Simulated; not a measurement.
**InP (F-43m): energy and pressure against volume**

Aim: energy and pressure of InP (F-43m) over a wide range of volumes, and a fit.

The COD entry's cell or inner coordinates are ideal or old and differ from later refinements, so a difference from it is no clean test against experiment.

Method: DFT PBEsol, scalar-relativistic, plane waves, PAW.

**The experiment to reproduce.**

A printed reference work, data compilation reports, for a bulk crystal of InP: bulk modulus 71 GPa.

How close the calculation comes is told below.

### 1 The system as given

Symmetry: F-43m, No. 216, cubic system. The conventional cell has a = 5.879 Å, b = 5.879 Å, c = 5.879 Å, α = 90.00°, β = 90.00°, γ = 90.00°. In (site symmetry -43m) is surrounded by 4 P at 2.55 Å. P (site symmetry -43m) is surrounded by 4 In at 2.55 Å.

Coordinates:

```cif
data_structure
_symmetry_space_group_name_H-M 'F-43m'
_symmetry_Int_Tables_number 216
_cell_length_a 5.8785
_cell_length_b 5.8785
_cell_length_c 5.8785
_cell_angle_alpha 90.000
_cell_angle_beta 90.000
_cell_angle_gamma 90.000
_cell_volume 203.15
loop_
_atom_site_label
_atom_site_type_symbol
_atom_site_symmetry_multiplicity
_atom_site_Wyckoff_symbol
_atom_site_fract_x
_atom_site_fract_y
_atom_site_fract_z
_atom_site_occupancy
In1 In 4 a 0.00000 0.00000 0.00000 1
P1 P 4 d 0.25000 0.25000 0.75000 1
```

An earlier run at PBEsol left this cell at 25.393 Å³/atom and 0.00 GPa (14×14×14 mesh).

### 2 Volume × 0.96

input.yaml

```yaml
crystal:
  lattice:
    - [0.0, 2.8995411062, 2.8995411062]
    - [2.8995411062, 0.0, 2.8995411062]
    - [2.8995411062, 2.8995411062, 0.0]
  atoms:
    - { symbol: In, position: [0.0, 0.0, 0.0] }
    - { symbol: P, position: [0.25, 0.25, 0.25] }
basis:
  ecutwfc: 420
  ecutrho_ratio: 4
kpoints:
  mp_grid: { grid: [14, 14, 14] }
hamiltonian:
  xc: pbesol
scf:
  occupations: { method: gaussian, width: 0.05 }
output:
  forces: true
  stress: true
  eigenvalues: true
```

On the command line:

```bash
dft run input.yaml --threads 1 --pin off --max-ram 2560MiB --backend cpu --events-out ev --progress --plain --runs-dir out
```

The log of the run, cut to the lines that bear on the results:

```text
Warning: RAYON_NUM_THREADS=1 ignored (pool sized by the plan → 1); use --threads N
[...]
Pseudopotentials: kind: paw
Pseudopotential: In, paw, valence charge 13, recommended cutoff 420 eV (normal), In.paw
Pseudopotential: P, paw, valence charge 5, recommended cutoff 420 eV (normal), P.paw
Functional definition: PBEsol
[...]
Crystal: 2 atoms, lattice volume = 48.755 Å³
Basis set: ecut = 420 eV, 941 PW (Γ), exchange–correlation on 60×60×60 points (8 copies of the dense FFT grid, shifted against one another)
Bands: 13, of which v1, the nominal top of the filled ones, is band 9 counted from 1 (8 counted from 0)
Symmetry: 24 space group operations
Space group: F-43m (ITA 216), of the structure as read, at distance tolerance 3.7e-5 Å
k-points: 104 of 2744 (time reversal used)
[...]
SCF iter   1: F=—  HF=-6265.858824 eV  |F-HF|=—  |Δ(HF+E_count)|=         —  Δρ=5.51e-3  dr2=2.56e-2  ethr=1.77e-3  ⟨swp⟩=6.4  Hψ=9156  notcnv=0
[...]
SCF iter   6: F=-6265.849241 eV  HF=-6265.849241 eV  |F-HF|=4.85e-9  |Δ(HF+E_count)|=   1.71e-7  Δρ=5.02e-6  dr2=8.41e-9  ethr=5.56e-10  ⟨swp⟩=7.1  Hψ=7265  notcnv=0
[...]
SCF converged after 6 iterations
Free energy (F): -6265.849241 eV
[...]
E sigma→0 (E₀):  -6265.849241 eV
Fermi energy:    7.700582 eV
[...]
--- Forces (eV/Å), atoms counted from 1 ---
  atom   1  In     0.00000000     0.00000000     0.00000000
  atom   2  P     -0.00000000    -0.00000000     0.00000000
[...]
--- Stress (GPa, compression-positive) ---
        2.994961      -0.000000       0.000000
       -0.000000       2.994961       0.000000
       -0.000000       0.000000       2.994961
  P = ⅓ Tr σ = 2.9950 GPa (29.950 kbar)
--- Band table (eV; the first three rows and the last of 104) ---
  k-point 0: bands = ["-6.9246", "-6.9246", "-6.9246", "-6.7522", "-6.7522", "-4.4653", "7.3053", "7.3053", "7.3053", "8.0924", "11.3132", "11.3132", "11.3132"]
[...]
```

Wall time 5.7 s (1 thread of Intel Xeon at 2.70GHz, shared host); peak memory 0.4 GiB.

This gives: volume 24.377 Å³/atom, pressure 2.99 GPa, gap on the mesh 0.79 eV.

### 3 Volume × 1.04

Edit input.yaml of step 2 so:

```diff
@@ -2,5 +2,5 @@
   lattice:
-    - [0.0, 2.8995411062, 2.8995411062]
-    - [2.8995411062, 0.0, 2.8995411062]
-    - [2.8995411062, 2.8995411062, 0.0]
+    - [0.0, 2.9779447691, 2.9779447691]
+    - [2.9779447691, 0.0, 2.9779447691]
+    - [2.9779447691, 2.9779447691, 0.0]
   atoms:
```

On the command line:

```bash
dft run input.yaml --threads 1 --pin off --max-ram 2560MiB --backend cpu --events-out ev --progress --plain --runs-dir out
```

The log of the run, cut to the lines that bear on the results:

```text
Warning: RAYON_NUM_THREADS=1 ignored (pool sized by the plan → 1); use --threads N
[...]
[... 4 set-up lines as earlier in the session ...]
[...]
Crystal: 2 atoms, lattice volume = 52.818 Å³
Basis set: ecut = 420 eV, 1037 PW (Γ), exchange–correlation on 60×60×60 points (8 copies of the dense FFT grid, shifted against one another)
Bands: 13, of which v1, the nominal top of the filled ones, is band 9 counted from 1 (8 counted from 0)
[... 1 set-up line as earlier in the session ...]
Space group: F-43m (ITA 216), of the structure as read, at distance tolerance 3.8e-5 Å
k-points: 104 of 2744 (time reversal used)
[...]
SCF iter   1: F=—  HF=-6265.861979 eV  |F-HF|=—  |Δ(HF+E_count)|=         —  Δρ=5.42e-3  dr2=2.86e-2  ethr=1.77e-3  ⟨swp⟩=6.4  Hψ=9070  notcnv=0
[...]
SCF iter   6: F=-6265.851811 eV  HF=-6265.851811 eV  |F-HF|=7.70e-9  |Δ(HF+E_count)|=   4.72e-7  Δρ=6.10e-6  dr2=1.72e-8  ethr=5.56e-10  ⟨swp⟩=5.4  Hψ=7465  notcnv=0
[...]
SCF converged after 6 iterations
Free energy (F): -6265.851811 eV
[...]
E sigma→0 (E₀):  -6265.851811 eV
Fermi energy:    6.478964 eV
[...]
--- Forces (eV/Å), atoms counted from 1 ---
  atom   1  In     0.00000000    -0.00000000     0.00000000
  atom   2  P     -0.00000000     0.00000000    -0.00000000
[...]
--- Stress (GPa, compression-positive) ---
       -2.388573       0.000000      -0.000000
        0.000000      -2.388573       0.000000
       -0.000000       0.000000      -2.388573
  P = ⅓ Tr σ = -2.3886 GPa (-23.886 kbar)
--- Band table (eV; the first three rows and the last of 104) ---
  k-point 0: bands = ["-7.7701", "-7.7701", "-7.7701", "-7.6375", "-7.6375", "-4.9277", "6.2961", "6.2961", "6.2961", "6.6545", "10.3074", "10.3074", "10.3074"]
[...]
```

Wall time 7.4 s (1 thread of Intel Xeon at 2.70GHz, shared host); peak memory 0.4 GiB.

Result: volume 26.409 Å³/atom, pressure -2.39 GPa, gap on the mesh 0.36 eV.

### 4 Volume × 0.92

Edit input.yaml of step 3 so:

```diff
@@ -2,5 +2,5 @@
   lattice:
-    - [0.0, 2.9779447691, 2.9779447691]
-    - [2.9779447691, 0.0, 2.9779447691]
-    - [2.9779447691, 2.9779447691, 0.0]
+    - [0.0, 2.8586970585, 2.8586970585]
+    - [2.8586970585, 0.0, 2.8586970585]
+    - [2.8586970585, 2.8586970585, 0.0]
   atoms:
```

On the command line:

```bash
dft run input.yaml --threads 1 --pin off --max-ram 2560MiB --backend cpu --events-out ev --progress --plain --runs-dir out
```

The log of the run, cut to the lines that bear on the results:

```text
Warning: RAYON_NUM_THREADS=1 ignored (pool sized by the plan → 1); use --threads N
[...]
[... 4 set-up lines as earlier in the session ...]
[...]
Crystal: 2 atoms, lattice volume = 46.723 Å³
Basis set: ecut = 420 eV, 941 PW (Γ), exchange–correlation on 60×60×60 points (8 copies of the dense FFT grid, shifted against one another)
Bands: 13, of which v1, the nominal top of the filled ones, is band 9 counted from 1 (8 counted from 0)
[... 1 set-up line as earlier in the session ...]
Space group: F-43m (ITA 216), of the structure as read, at distance tolerance 3.6e-5 Å
k-points: 104 of 2744 (time reversal used)
[...]
SCF iter   1: F=—  HF=-6265.797293 eV  |F-HF|=—  |Δ(HF+E_count)|=         —  Δρ=5.53e-3  dr2=2.33e-2  ethr=1.77e-3  ⟨swp⟩=6.3  Hψ=9144  notcnv=0
[...]
SCF iter   6: F=-6265.788384 eV  HF=-6265.788384 eV  |F-HF|=3.26e-9  |Δ(HF+E_count)|=   8.35e-8  Δρ=3.74e-6  dr2=4.12e-9  ethr=5.56e-10  ⟨swp⟩=7.0  Hψ=7068  notcnv=0
[...]
SCF converged after 6 iterations
Free energy (F): -6265.788384 eV
[...]
E sigma→0 (E₀):  -6265.788384 eV
Fermi energy:    8.388594 eV
[...]
--- Forces (eV/Å), atoms counted from 1 ---
  atom   1  In     0.00000000     0.00000000     0.00000000
  atom   2  P     -0.00000000     0.00000000     0.00000000
[...]
--- Stress (GPa, compression-positive) ---
        6.744115       0.000000      -0.000000
        0.000000       6.744115       0.000000
       -0.000000       0.000000       6.744115
  P = ⅓ Tr σ = 6.7441 GPa (67.441 kbar)
--- Band table (eV; the first three rows and the last of 104) ---
  k-point 0: bands = ["-6.4597", "-6.4597", "-6.4597", "-6.2625", "-6.2625", "-4.2066", "7.8814", "7.8814", "7.8814", "8.8931", "11.8762", "11.8762", "11.8762"]
[...]
```

It took 7.5 s on 1 thread of Intel Xeon at 2.70GHz, shared host; peak memory 0.4 GiB.

Result: volume 23.362 Å³/atom, pressure 6.74 GPa, gap on the mesh 1.01 eV.

### 5 Volume × 0.88

Edit input.yaml of step 4 so:

```diff
@@ -2,5 +2,5 @@
   lattice:
-    - [0.0, 2.8586970585, 2.8586970585]
-    - [2.8586970585, 0.0, 2.8586970585]
-    - [2.8586970585, 2.8586970585, 0.0]
+    - [0.0, 2.8166512882, 2.8166512882]
+    - [2.8166512882, 0.0, 2.8166512882]
+    - [2.8166512882, 2.8166512882, 0.0]
   atoms:
```

On the command line:

```bash
dft run input.yaml --threads 1 --pin off --max-ram 2560MiB --backend cpu --events-out ev --progress --plain --runs-dir out
```

The log of the run, cut to the lines that bear on the results:

```text
Warning: RAYON_NUM_THREADS=1 ignored (pool sized by the plan → 1); use --threads N
[...]
[... 4 set-up lines as earlier in the session ...]
[...]
Crystal: 2 atoms, lattice volume = 44.692 Å³
Basis set: ecut = 420 eV, 893 PW (Γ), exchange–correlation on 54×54×54 points (8 copies of the dense FFT grid, shifted against one another)
Bands: 13, of which v1, the nominal top of the filled ones, is band 9 counted from 1 (8 counted from 0)
[... 1 set-up line as earlier in the session ...]
Space group: F-43m (ITA 216), of the structure as read, at distance tolerance 3.5e-5 Å
k-points: 104 of 2744 (time reversal used)
[...]
SCF iter   1: F=—  HF=-6265.682043 eV  |F-HF|=—  |Δ(HF+E_count)|=         —  Δρ=5.53e-3  dr2=2.04e-2  ethr=1.77e-3  ⟨swp⟩=6.3  Hψ=9209  notcnv=0
[...]
SCF iter   6: F=-6265.674235 eV  HF=-6265.674235 eV  |F-HF|=8.73e-11  |Δ(HF+E_count)|=   1.32e-8  Δρ=2.95e-6  dr2=2.99e-9  ethr=2.69e-10  ⟨swp⟩=4.0  Hψ=6268  notcnv=0
[...]
SCF converged after 6 iterations
Free energy (F): -6265.674235 eV
[...]
E sigma→0 (E₀):  -6265.674235 eV
Fermi energy:    9.136239 eV
[...]
--- Forces (eV/Å), atoms counted from 1 ---
  atom   1  In     0.00000000     0.00000000    -0.00000000
  atom   2  P     -0.00000000     0.00000000     0.00000000
[...]
--- Stress (GPa, compression-positive) ---
       11.437300      -0.000000      -0.000000
        0.000000      11.437300       0.000000
       -0.000000       0.000000      11.437300
  P = ⅓ Tr σ = 11.4373 GPa (114.373 kbar)
--- Band table (eV; the first three rows and the last of 104) ---
  k-point 0: bands = ["-5.9632", "-5.9632", "-5.9632", "-5.7371", "-5.7371", "-3.9259", "8.5146", "8.5146", "8.5146", "9.7557", "12.4864", "12.4864", "12.4864"]
[...]
```

It took 5.5 s on 1 thread of Intel Xeon at 2.70GHz, shared host; peak memory 0.39 GiB.

This gives: volume 22.346 Å³/atom, pressure 11.44 GPa, gap on the mesh 1.24 eV.

### 6 Volume × 0.84

Edit input.yaml of step 5 so:

```diff
@@ -2,5 +2,5 @@
   lattice:
-    - [0.0, 2.8166512882, 2.8166512882]
-    - [2.8166512882, 0.0, 2.8166512882]
-    - [2.8166512882, 2.8166512882, 0.0]
+    - [0.0, 2.7733112989, 2.7733112989]
+    - [2.7733112989, 0.0, 2.7733112989]
+    - [2.7733112989, 2.7733112989, 0.0]
   atoms:
```

On the command line:

```bash
dft run input.yaml --threads 1 --pin off --max-ram 2560MiB --backend cpu --events-out ev --progress --plain --runs-dir out
```

The log of the run:

```text
Warning: RAYON_NUM_THREADS=1 ignored (pool sized by the plan → 1); use --threads N
Engine: dft, x86_64-unknown-linux-gnu
[... 4 set-up lines as earlier in the session ...]
  exchange = pbesol_x
  correlation = pbesol_c
Crystal: 2 atoms, lattice volume = 42.660 Å³
Basis set: ecut = 420 eV, 869 PW (Γ), exchange–correlation on 54×54×54 points (8 copies of the dense FFT grid, shifted against one another)
Bands: 13, of which v1, the nominal top of the filled ones, is band 9 counted from 1 (8 counted from 0)
[... 2 set-up lines as earlier in the session ...]
k-points: 104 of 2744 (time reversal used)
Non-local potential: In, projectors of the file, l = 0: 2, l = 1: 2, l = 2: 2, l = 3: 2
Non-local potential: P, projectors of the file, l = 0: 2, l = 1: 2, l = 2: 2
PAW form: soft (Blöchl's): semilocal exchange-correlation on the pseudo side does not see the compensation charge
PAW frozen core: In, regenerated for the run's functional, and the local potential with it (the file was generated under x = pbe(κ = 0.804, μ = 0.2195149727645171), c = pbe(β = 0.06672455060314922))
PAW frozen core: P, regenerated for the run's functional, and the local potential with it (the file was generated under x = pbe(κ = 0.804, μ = 0.2195149727645171), c = pbe(β = 0.06672455060314922))
PAW one-centre angular grid: In, 590 points (default); XC on 64 Gauss nodes
PAW one-centre angular grid: P, 110 points (default); XC on 64 Gauss nodes
Initial density: superposition of atomic densities (neutral atoms: chi_scale 0, normalization atom), corrected by the library's trained network
Initial wavefunctions: pseudopotential atomic-orbital guess
Functional: x = pbesol(κ = 0.804, μ = 0.12345679012345678), c = pbesol(β = 0.046)
SCF iter   1: F=—  HF=-6265.500018 eV  |F-HF|=—  |Δ(HF+E_count)|=         —  Δρ=5.54e-3  dr2=1.77e-2  ethr=1.77e-3  ⟨swp⟩=6.3  Hψ=9326  notcnv=0
preconditioner: auto → none  [insulator: Δε(μ)=1.224 eV  Ē_g=15.351 eV  σ=0.050 eV  W_gap=1.00  n_scr=14 (ndim 8)  ℏωp=24.1 eV  f_vac=0.002  D(μ)=0.00/eV (n_scr^D=0)  ε∞_Penn≈3.5]
SCF iter   2: F=—  HF=-6265.493394 eV  |F-HF|=—  |Δ(HF+E_count)|=   6.62e-3  Δρ=1.27e-3  dr2=4.82e-4  ethr=9.82e-5  ⟨swp⟩=2.6  Hψ=3181  notcnv=0
SCF iter   3: F=—  HF=-6265.493332 eV  |F-HF|=—  |Δ(HF+E_count)|=   6.15e-5  Δρ=3.80e-4  dr2=5.41e-5  ethr=2.68e-6  ⟨swp⟩=2.0  Hψ=2264  notcnv=0
SCF iter   4: F=—  HF=-6265.493332 eV  |F-HF|=—  |Δ(HF+E_count)|=   6.72e-8  Δρ=1.67e-4  dr2=7.18e-6  ethr=3.01e-7  ⟨swp⟩=3.0  Hψ=2502  notcnv=0
iter 5 did not close the SCF: its close was put off for the readings that it lacked (scf_convergence_deferred on its scf_iter line)
SCF iter   5: F=-6265.493334 eV  HF=-6265.493334 eV  |F-HF|=2.82e-8  |Δ(HF+E_count)|=   2.05e-6  Δρ=9.54e-6  dr2=2.53e-8  ethr=3.99e-8  ⟨swp⟩=2.3  Hψ=1872  notcnv=0
SCF iter   6: F=-6265.493334 eV  HF=-6265.493334 eV  |F-HF|=3.00e-10  |Δ(HF+E_count)|=   1.92e-8  Δρ=2.30e-6  dr2=1.71e-9  ethr=1.41e-10  ⟨swp⟩=3.4  Hψ=5634  notcnv=0
SCF 1 converged in 6 iterations: F = -6265.493334 eV  dr2 = 1.71e-9
SCF converged after 6 iterations
Free energy (F): -6265.493334 eV
Harris-Foulkes:  -6265.493334 eV  (|F-HF|=3.00e-10)
Internal energy: -6265.493334 eV  (E = F + TS)
E sigma→0 (E₀):  -6265.493334 eV
Fermi energy:    9.865024 eV
--- Per-component energies (eV) ---
  E_band       = -21.330380
  E_kinetic    = 319.790672
  E_local      = -1297.257243  (includes V_loc(G=0)·N_el)
  E_nonlocal   = 403.632779
  E_hartree    = 514.078189
  E_xc         = -277.028621
  E_vxc        = -163.949014  (∫ρ·V_xc dr)
  E_paw        = -4639.094241  (= ΣΔE_a)
  E_vpaw       = -311.703211  (= ΣTr[D̂ρ^β])
  E_aug_tail   = 0.000028  (compensation charges beyond the density's cutoff)
  E_ewald      = -1289.896895
  E_core_change = 0.281999  (= ΣΔE_core)
  E_smearing   = -0.000000  (= −TS)
  E_closure    = 0.000000  (closes the sum)
  Σ components = -6265.493334   (vs F -6265.493334, Δ=0.00e0)
--- Forces (eV/Å), atoms counted from 1 ---
  atom   1  In     0.00000000     0.00000000     0.00000000
  atom   2  P     -0.00000000     0.00000000     0.00000000
  max |Σ_I F_I| component: 9.25e-17 eV/Å
--- Stress (GPa, compression-positive) ---
       17.320104      -0.000000      -0.000000
       -0.000000      17.320104       0.000000
        0.000000       0.000000      17.320104
  P = ⅓ Tr σ = 17.3201 GPa (173.201 kbar)
--- Band table (eV; the first three rows and the last of 104) ---
  k-point 0: bands = ["-5.4317", "-5.4317", "-5.4317", "-5.1721", "-5.1721", "-3.6196", "9.2133", "9.2133", "9.2133", "10.6870", "13.1500", "13.1500", "13.1500"]
  k-point 1: bands = ["-5.4462", "-5.4273", "-5.4273", "-5.1722", "-5.1722", "-3.5412", "8.5110", "9.1227", "9.1227", "11.1185", "13.2216", "13.2769", "13.2769"]
  k-point 2: bands = ["-5.4838", "-5.4152", "-5.4152", "-5.1721", "-5.1721", "-3.3128", "7.2824", "8.8948", "8.8948", "11.4546", "13.5812", "13.5812", "13.6374"]
  k-point 103: bands = ["-5.6993", "-5.3222", "-5.2701", "-5.2142", "-5.1447", "-0.2298", "2.7686", "5.4320", "5.4726", "13.0740", "13.7958", "15.3714", "15.6327"]
```

Wall time 6.2 s (1 thread of Intel Xeon at 2.70GHz, shared host); peak memory 0.39 GiB.

Read off: volume 21.330 Å³/atom, pressure 17.32 GPa, gap on the mesh 1.30 eV.

### 7 Volume × 0.8

Edit input.yaml of step 6 so:

```diff
@@ -2,5 +2,5 @@
   lattice:
-    - [0.0, 2.7733112989, 2.7733112989]
-    - [2.7733112989, 0.0, 2.7733112989]
-    - [2.7733112989, 2.7733112989, 0.0]
+    - [0.0, 2.7285726481, 2.7285726481]
+    - [2.7285726481, 0.0, 2.7285726481]
+    - [2.7285726481, 2.7285726481, 0.0]
   atoms:
```

On the command line:

```bash
dft run input.yaml --threads 1 --pin off --max-ram 2560MiB --backend cpu --events-out ev --progress --plain --runs-dir out
```

The log of the run, cut to the lines that bear on the results:

```text
Warning: RAYON_NUM_THREADS=1 ignored (pool sized by the plan → 1); use --threads N
[...]
[... 4 set-up lines as earlier in the session ...]
[...]
Crystal: 2 atoms, lattice volume = 40.629 Å³
Basis set: ecut = 420 eV, 821 PW (Γ), exchange–correlation on 54×54×54 points (8 copies of the dense FFT grid, shifted against one another)
Bands: 13, of which v1, the nominal top of the filled ones, is band 9 counted from 1 (8 counted from 0)
[... 1 set-up line as earlier in the session ...]
Space group: F-43m (ITA 216), of the structure as read, at distance tolerance 3.4e-5 Å
k-points: 104 of 2744 (time reversal used)
[...]
SCF iter   1: F=—  HF=-6265.234265 eV  |F-HF|=—  |Δ(HF+E_count)|=         —  Δρ=5.58e-3  dr2=1.52e-2  ethr=1.77e-3  ⟨swp⟩=6.3  Hψ=9288  notcnv=0
[...]
SCF iter   6: F=-6265.228646 eV  HF=-6265.228646 eV  |F-HF|=2.99e-10  |Δ(HF+E_count)|=   2.76e-8  Δρ=1.77e-6  dr2=7.86e-10  ethr=1.18e-10  ⟨swp⟩=3.4  Hψ=5795  notcnv=0
[...]
SCF converged after 6 iterations
Free energy (F): -6265.228646 eV
[...]
E sigma→0 (E₀):  -6265.228646 eV
Fermi energy:    10.582355 eV
[...]
--- Forces (eV/Å), atoms counted from 1 ---
  atom   1  In     0.00000000     0.00000000     0.00000000
  atom   2  P     -0.00000000     0.00000000     0.00000000
[...]
--- Stress (GPa, compression-positive) ---
       24.714670       0.000000      -0.000000
        0.000000      24.714670       0.000000
       -0.000000       0.000000      24.714670
  P = ⅓ Tr σ = 24.7147 GPa (247.147 kbar)
--- Band table (eV; the first three rows and the last of 104) ---
  k-point 0: bands = ["-4.8616", "-4.8616", "-4.8616", "-4.5627", "-4.5627", "-3.2837", "9.9881", "9.9881", "9.9881", "11.6939", "13.8748", "13.8748", "13.8748"]
[...]
```

Run time: 6.5 s. Hardware: 1 thread of Intel Xeon at 2.70GHz, shared host; peak memory 0.38 GiB.

This gives: volume 20.315 Å³/atom, pressure 24.71 GPa, mesh gap 1.19 eV.

### 8 All volumes together

| volume (Å³/atom) | energy above the lowest (meV/atom) | pressure (GPa) | gap on the mesh (eV) | space group |
| --- | --- | --- | --- | --- |
| 20.315 | 319.4 | 24.7 | 1.19 | F-43m |
| 21.330 | 187.1 | 17.3 | 1.30 | F-43m |
| 22.346 | 96.6 | 11.4 | 1.24 | F-43m |
| 23.362 | 39.6 | 6.7 | 1.01 | F-43m |
| 24.377 | 9.1 | 3.0 | 0.79 | F-43m |
| 25.393 | 0.0 | 0.0 | 0.57 | F-43m |
| 26.409 | 7.9 | -2.4 | 0.36 | F-43m |

### 9 Results

| quantity | value |
| --- | --- |
| range of pressure | -2.4 to 24.7 GPa |
| V0 (fit) | 25.39 Å³/atom |
| B0 (fit) | 67 GPa |
| B0′ (fit) | 4.47 |

In words: A third-order Birch-Murnaghan fit follows the points with an rms miss of 0.03 meV/atom. Symmetry fixes shape and sites, so only the volume changes. Against the measured bulk modulus of InP, 71 GPa (a printed reference work, data compilation), the calculated 67 GPa is off by -5.5 %. The fit spans a wide range and has no temperature. Other structures may be lower in enthalpy at these pressures.
